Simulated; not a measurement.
Write the native input for the program that does the following.

```yaml
Task: single point
Functional: PBEsol
Potentials_or_basis: built-in PAW
Cutoff: "420 eV (not typed: the program's choice for these potentials)"
k_mesh: 7 × 7 × 5
Occupations: fermi-dirac, width 0.05 eV
Spin: no spin polarisation
```

Crystal: TiO.

```
Ti O
1.0
     4.66008   -2.06688    0.00000
     4.66008    2.06688    0.00000
    -1.75662    0.00000    5.57801
Ti O
5 5
Direct
  0.00819 0.99485 0.49699
  0.34122 0.34415 0.17952
  0.65325 0.66039 0.83021
  0.35853 0.35394 0.68080
  0.64176 0.64481 0.33483
  0.17083 0.18502 0.35015
  0.81770 0.82746 0.64849
  0.17577 0.18772 0.83464
  0.82271 0.82630 0.17041
  0.50848 0.49901 0.00965
```

The cell is a database's computed one.

The cell isn't the ideal one: atoms moved at random, drawn with an rms of 0.05 Å.

These files were run (other wordings do the same):

input.yaml

```yaml
crystal:
  lattice:
    - [4.6600817304, -2.0668824114, 0.0]
    - [4.6600817304, 2.0668824114, 0.0]
    - [-1.7566226928, 0.0, 5.5780056953]
  atoms:
    - { symbol: Ti, position: [0.008187, -0.005149, 0.496985] }
    - { symbol: Ti, position: [0.341223, 0.344153, 0.179522] }
    - { symbol: Ti, position: [0.653248, 0.660391, 0.830211] }
    - { symbol: Ti, position: [0.358526, 0.353943, 0.680795] }
    - { symbol: Ti, position: [0.641756, 0.644809, 0.334829] }
    - { symbol: O, position: [0.170835, 0.18502, 0.350153] }
    - { symbol: O, position: [0.817704, 0.827459, 0.648492] }
    - { symbol: O, position: [0.175768, 0.187718, 0.834637] }
    - { symbol: O, position: [0.822707, 0.826305, 0.170407] }
    - { symbol: O, position: [0.508484, 0.499007, 0.009651] }
hamiltonian:
  xc: pbesol
  pseudopotentials: { kind: paw }
kpoints:
  mp_grid: { grid: [7, 7, 5] }
scf:
  occupations: { method: fermi_dirac, width: 0.05 }
output:
  forces: true
  stress: true
  eigenvalues: true
  write_density: true
  write_potential: true
  elf: true
  volumetric_format: npy
```

Potentials or basis: built-in PAW.

Launch:

```sh
$ dft run input.yaml --threads 4 --pin off --max-ram 11264MiB --backend cpu --events-out ev --progress --plain --runs-dir out
```

It gave:

* Pressure: -4.3 GPa
* Largest force: 0.922 eV/Å
* Band gap on the k mesh: none (metal or under the smearing width)

Caveat: the pressure holds a Pulay correction of +0.6 GPa for the finite cutoff; semilocal functionals often make such compounds metallic where correlation or magnetic order opens a gap, which also shifts bond lengths; the PAW data sets come from PBE, with cores solved anew for the run's functional, which leaves a small shift of forces and pressure.

It took 34 s on 4 threads of Arm Neoverse V2, on a shared host, peak memory 0.8 GiB.
